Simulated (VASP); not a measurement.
# CaF2 (Fluorite) (Fm-3m) in VASP: further runs, part 3 of 3

VASP 6.6.1. The steps go on from the part before.

## 4. Band structure, LDA

Input file POSCAR:

```
CaF2
1.0
    0.0000000000      2.7310000000      2.7310000000
    2.7310000000      0.0000000000      2.7310000000
    2.7310000000      2.7310000000      0.0000000000
Ca F
1 2
Direct
    0.0000000000      0.0000000000      0.0000000000
    0.7500000000      0.7500000000      0.7500000000
    0.2500000000      0.2500000000      0.2500000000
```

Input file INCAR.step1:

```
  PREC = Accurate
  ENCUT = 520
  EDIFF = 1E-6
  ISMEAR = 0
  SIGMA = 0.02
  LREAL = False
  LASPH = True
  NELM = 100
  ALGO = Normal
  ISIF = 2
  LWAVE = False
  LCHARG = True
  GGA = CA
  NBANDS = 19
```

Input file KPOINTS.step1:

```
regular mesh
0
Gamma
  8 8 8
```

Input file INCAR.step2:

```
  PREC = Accurate
  ENCUT = 520
  EDIFF = 1E-6
  ISMEAR = 0
  SIGMA = 0.05
  LREAL = False
  LASPH = True
  NELM = 100
  ALGO = Normal
  ISIF = 2
  LWAVE = False
  LCHARG = False
  GGA = CA
  NBANDS = 19
  ICHARG = 11
```

Input file KPOINTS.step2:

```
path GXWKGLUWLK,UX
15
line-mode
reciprocal
 0.0000000000  0.0000000000  0.0000000000  G
 0.5000000000  0.0000000000  0.5000000000  X

 0.5000000000  0.0000000000  0.5000000000  X
 0.5000000000  0.2500000000  0.7500000000  W

 0.5000000000  0.2500000000  0.7500000000  W
 0.3750000000  0.3750000000  0.7500000000  K

 0.3750000000  0.3750000000  0.7500000000  K
 0.0000000000  0.0000000000  0.0000000000  G

 0.0000000000  0.0000000000  0.0000000000  G
 0.5000000000  0.5000000000  0.5000000000  L

 0.5000000000  0.5000000000  0.5000000000  L
 0.6250000000  0.2500000000  0.6250000000  U

 0.6250000000  0.2500000000  0.6250000000  U
 0.5000000000  0.2500000000  0.7500000000  W

 0.5000000000  0.2500000000  0.7500000000  W
 0.5000000000  0.5000000000  0.5000000000  L

 0.5000000000  0.5000000000  0.5000000000  L
 0.3750000000  0.3750000000  0.7500000000  K

 0.6250000000  0.2500000000  0.6250000000  U
 0.5000000000  0.0000000000  0.5000000000  X
```

Potentials or basis: VASP PAW LDA potentials, release 64 (Ca_sv, F).

The run is started by

```console
> cat potpaw_LDA.64/Ca_sv/POTCAR potpaw_LDA.64/F/POTCAR > POTCAR
> cp INCAR.step1 INCAR
> cp KPOINTS.step1 KPOINTS
> mpirun -np 1 vasp_std > vasp.out
> cp INCAR.step2 INCAR
> cp KPOINTS.step2 KPOINTS
> mpirun -np 1 vasp_std > vasp.out
```

OUTCAR:

```text
PREC = Accurate
   ENCUT = 520
   EDIFF = 1E-6
   ISMEAR = 0
   LREAL = False
   LASPH = True
   NELM = 100
   ISIF = 2
   GGA = CA
   ICHARG = 11

 ion  position               nearest neighbor table
   1  0.000  0.000  0.000-   2 2.37   2 2.37   2 2.37   2 2.37   3 2.37   3 2.37   3 2.37   3 2.37

   2  0.750  0.750  0.750-   1 2.37   1 2.37   1 2.37   1 2.37
   3  0.250  0.250  0.250-   1 2.37   1 2.37   1 2.37   1 2.37

  LATTYP: Found a face centered cubic cell.
 ALAT       =     5.4620000000

  Lattice vectors:

 A1 = (   0.0000000000,   2.7310000000,   2.7310000000)
 A2 = (   2.7310000000,   0.0000000000,   2.7310000000)
 A3 = (   2.7310000000,   2.7310000000,   0.0000000000)

Analysis of symmetry for initial positions (statically):
=====================================================================
 Subroutine PRICEL returns:
 Original cell was already a primitive cell.

 Routine SETGRP: Setting up the symmetry group for a
 face centered cubic supercell.

 Subroutine GETGRP returns: Found 48 space group operations
 (whereof 48 operations were pure point group operations)
 out of a pool of 48 trial point group operations.

The static configuration has the point symmetry O_h .

Analysis of symmetry for dynamics (positions and initial velocities):
=====================================================================
 Subroutine PRICEL returns:
 Original cell was already a primitive cell.

 Routine SETGRP: Setting up the symmetry group for a
 face centered cubic supercell.

 Subroutine GETGRP returns: Found 48 space group operations
 (whereof 48 operations were pure point group operations)
 out of a pool of 48 trial point group operations.

The dynamic configuration has the point symmetry O_h .

 Subroutine INISYM returns: Found 48 space group operations
 (whereof 48 operations are pure point group operations),
 and found     1 'primitive' translations

[... 110 lines left out ...]
     AMIX_MAG =   1.60;   BMIX_MAG =  1.00
  volume/ion in A,a.u.               =      13.58        91.64
  Fermi-wavevector in a.u.,A,eV,Ry     =   1.372398  2.593457 25.626266  1.883477
  Thomas-Fermi vector in A             =   2.498009
   LORBIT       =      0    0 simple, 1 ext, 2 COOP (PROOUT), +10 PAW based schemes
   GGA     = CA    functional components
   LHFCALC =     F    Hartree Fock is set to
   AEXX    =    0.0000 exact exchange contribution
   IVDW    =     0    specifies the selected vdW correction
   LEPSILON=     F    determine dielectric tensor
   LRPA    =     F    only Hartree local field effects (RPA)
 non-spin polarized calculation
 Gauss-broadening in eV      SIGMA  =   0.05
  energy-cutoff  :      520.00
  volume of cell :       40.74
 maximum number of plane-waves:      1121
 NGX is ok and might be reduce to    30

 number of electron      23.9999987 magnetization

 Free energy of the ion-electron system (eV)
  ---------------------------------------------------
  ext. energy  EPLUGINS =         0.00000000
  ---------------------------------------------------
  free energy    TOTEN  =       -18.81756094 eV

  energy without entropy =      -18.81756094  energy(sigma->0) =      -18.81756094

 E-fermi :  -1.0767     XC(G=0): -10.3719

 val. band max:       -1.3580052772   @ k =   0.5000   0.0000   0.5000
 cond. band min:       5.5451209291   @ k =   0.0000   0.0000   0.0000
 fundamental gap:      6.9031262063
 Fermi energy:        -1.0766832642

 k-point     1 :       0.0000    0.0000    0.0000
  band No.  band energies     occupation
      1     -36.7918      2.00000
      2     -20.8875      2.00000
      3     -20.0692      2.00000
      4     -18.0333      2.00000
      5     -18.0333      2.00000
      6     -18.0333      2.00000
[... 505 lines left out ...]
      6     -17.4221      2.00000
[... 11 lines left out ...]
     18      12.6207      0.00000
     19      12.9655      0.00000

 [... further k-points ...]

------------------------ aborting loop because EDIFF is reached ----------------------------------------

  FORCE on cell =-STRESS in cart. coord.  units (eV):
  Direction    XX          YY          ZZ          XY          YZ          ZX
  --------------------------------------------------------------------------------------
  -------------------------------------------------------------------------------------
  Total       -0.3211943     -0.3211943     -0.3211943     -0.0000000     -0.0000000      0.0000000
  in kB      -12.6323269    -12.6323269    -12.6323269     -0.0000000     -0.0000000      0.0000000
  external PRESSURE =     -12.6323269 kB  Pullay stress =       0.0000000 kB

 VOLUME and BASIS-vectors are now :
 -----------------------------------------------------------------------------
  energy-cutoff  :      520.00
  volume of cell :       40.74
      direct lattice vectors                 reciprocal lattice vectors
     0.000000000  2.731000000  2.731000000    -0.183083120  0.183083120  0.183083120
     2.731000000  0.000000000  2.731000000     0.183083120 -0.183083120  0.183083120
     2.731000000  2.731000000  0.000000000     0.183083120  0.183083120 -0.183083120

 POSITION                                       TOTAL-FORCE (eV/Angst)
 -----------------------------------------------------------------------------------
      0.00000      0.00000      0.00000        -0.000000      0.000000     -0.000000
      4.09650      4.09650      4.09650         0.000000     -0.000000      0.000000
      1.36550      1.36550      1.36550        -0.000000      0.000000     -0.000000
 -----------------------------------------------------------------------------------
    total drift:                                0.000000     -0.000000      0.000000

  FREE ENERGIE OF THE ION-ELECTRON SYSTEM (eV)
  ---------------------------------------------------
  free  energy   TOTEN  =       -18.8175609382 eV

  energy  without entropy=      -18.8175609382  energy(sigma->0) =      -18.81756094
```

Wall time 36 s (1 thread of Intel Xeon 6975P-C (Granite Rapids), shared host); peak memory 0.22 GiB.

Results:

```
Band gap on the k mesh  : 6.90 eV, indirect (least direct gap 7.16 eV)
Band gap along the path : 6.90 eV, indirect (least direct gap 7.16 eV)
```

Levels at the corners of the path, in eV from the valence-band top:
```csv
point,band 8,band 9,band 10,band 11,band 12,band 13,band 14,band 15,band 16,band 17
Γ,-2.17,-2.17,-0.26,-0.26,-0.26,6.90,9.03,9.03,11.19,11.19
X,-1.68,-1.68,-0.38,-0.38,0.00,7.86,9.42,10.01,10.83,10.83
X,-1.68,-1.68,-0.38,-0.38,0.00,7.86,9.42,10.01,10.83,10.83
W,-2.19,-1.07,-1.07,-0.29,-0.09,8.20,9.64,9.84,9.84,10.85
W,-2.19,-1.07,-1.07,-0.29,-0.09,8.20,9.64,9.84,9.84,10.85
K,-1.78,-1.54,-0.67,-0.45,-0.10,8.13,9.61,9.71,10.26,10.83
K,-1.78,-1.54,-0.67,-0.45,-0.10,8.13,9.61,9.71,10.26,10.83
Γ,-2.17,-2.17,-0.26,-0.26,-0.26,6.90,9.03,9.03,11.19,11.19
Γ,-2.17,-2.17,-0.26,-0.26,-0.26,6.90,9.03,9.03,11.19,11.19
L,-1.56,-1.33,-1.28,-0.85,-0.85,9.25,9.25,9.65,10.30,10.91
L,-1.56,-1.33,-1.28,-0.85,-0.85,9.25,9.25,9.65,10.30,10.91
U,-1.78,-1.54,-0.67,-0.45,-0.10,8.13,9.61,9.71,10.26,10.83
U,-1.78,-1.54,-0.67,-0.45,-0.10,8.13,9.61,9.71,10.26,10.83
W,-2.19,-1.07,-1.07,-0.29,-0.09,8.20,9.64,9.84,9.84,10.85
W,-2.19,-1.07,-1.07,-0.29,-0.09,8.20,9.64,9.84,9.84,10.85
L,-1.56,-1.33,-1.28,-0.85,-0.85,9.25,9.25,9.65,10.30,10.91
L,-1.56,-1.33,-1.28,-0.85,-0.85,9.25,9.25,9.65,10.30,10.91
K,-1.78,-1.54,-0.67,-0.45,-0.10,8.13,9.61,9.71,10.26,10.83
U,-1.78,-1.54,-0.67,-0.45,-0.10,8.13,9.61,9.71,10.26,10.83
X,-1.68,-1.68,-0.38,-0.38,0.00,7.86,9.42,10.01,10.83,10.83
```

Caveat: the log is that of the step along the path at fixed density, whose energy, stress, charges and moments have no meaning.
